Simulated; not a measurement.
**Lattice dynamics at Γ of BaH2 (P6_3/mmc)**

Perturbation theory with PBEsol on the PBEsol cell, ground state and force constants on a 6×6×4 mesh. No spin polarisation and no zero-point or thermal motion.

The symmetry is P6_3/mmc (No. 194, hexagonal); conventional cell a = 4.384 Å, c = 5.794 Å, 16.07 Å³ an atom. Around Ba lie 11 H at 2.53–2.92 Å; around H lie 5 Ba at 2.53–2.90 Å and 6 H at 2.92 Å; around H lie 8 H at 2.90–2.92 Å and 6 Ba at 2.92 Å.

```cif
data_structure
_symmetry_space_group_name_H-M 'P6_3/mmc'
_symmetry_Int_Tables_number 194
_cell_length_a 4.3841
_cell_length_b 4.3841
_cell_length_c 5.7943
_cell_angle_alpha 90.000
_cell_angle_beta 90.000
_cell_angle_gamma 120.000
_cell_volume 96.45
loop_
_atom_site_label
_atom_site_type_symbol
_atom_site_symmetry_multiplicity
_atom_site_Wyckoff_symbol
_atom_site_fract_x
_atom_site_fract_y
_atom_site_fract_z
_atom_site_occupancy
Ba1 Ba 2 c 0.66667 0.33333 0.75000 1
H1 H 2 d 0.33333 0.66667 0.75000 1
H2 H 2 a 0.00000 0.00000 0.50000 1
```

Optical modes without the longitudinal term:
```tsv
ω (cm⁻¹)	degeneracy	IR intensity, summed over the level ((D/Å)²/amu)
80	2	0.00
102	1	0.00
285	1	75.64
427	1	0.00
481	2	205.30
496	2	0.00
578	1	25.62
745	1	0.00
953	2	0.00
955	2	58.00
```

All optical modes at Γ are real, from 80 to 955 cm⁻¹ without the longitudinal term; this says nothing of other wave vectors. With the long-range field the highest mode reaches 1059 cm⁻¹. By the program's warning the force constants, and with them frequencies and ε⁰, aren't converged on this mesh. Of the real levels 4 are infrared active, the strongest at 481 cm⁻¹.

ε∞: 5.63 along x and y, 5.08 along z. With the ions relaxed, ε⁰ is 16.2 along x and y, 27.4 along z. Born charges, averaged over directions: Ba +2.27, H -1.15 to -1.12 e.

For comparison, on the r2SCAN cell the mean ε∞ is 4.53 with r2SCAN (ground state on 6×6×4; least gap 2.28 eV), 4.97 with PBE (ground state on 6×6×4; least gap 1.80 eV).

The runs are scalar-relativistic, without spin-orbit coupling.

Cost: 8 timed runs behind this took 9.1 s to 2.6 min of wall time each (median 22 s), on 4 threads of Intel Xeon at 2.5 GHz (Skylake/Cascade Lake). For example: PBE band structure (6 atoms), 9.1 s; r2SCAN single point (6 atoms), 13 s; PBE relaxation (6 atoms), 14 s; PBEsol relaxation (6 atoms), 21 s; r2SCAN relaxation (6 atoms), 24 s; PBEsol phonon run, 1.7 min. Launch command: `dft run input.yaml --threads 4 --pin off --max-ram 7372MiB --backend cpu --events-out ev --progress --plain --runs-dir out`. Each time covers all that its run computed. The hosts were shared with other jobs. The program was a development build.
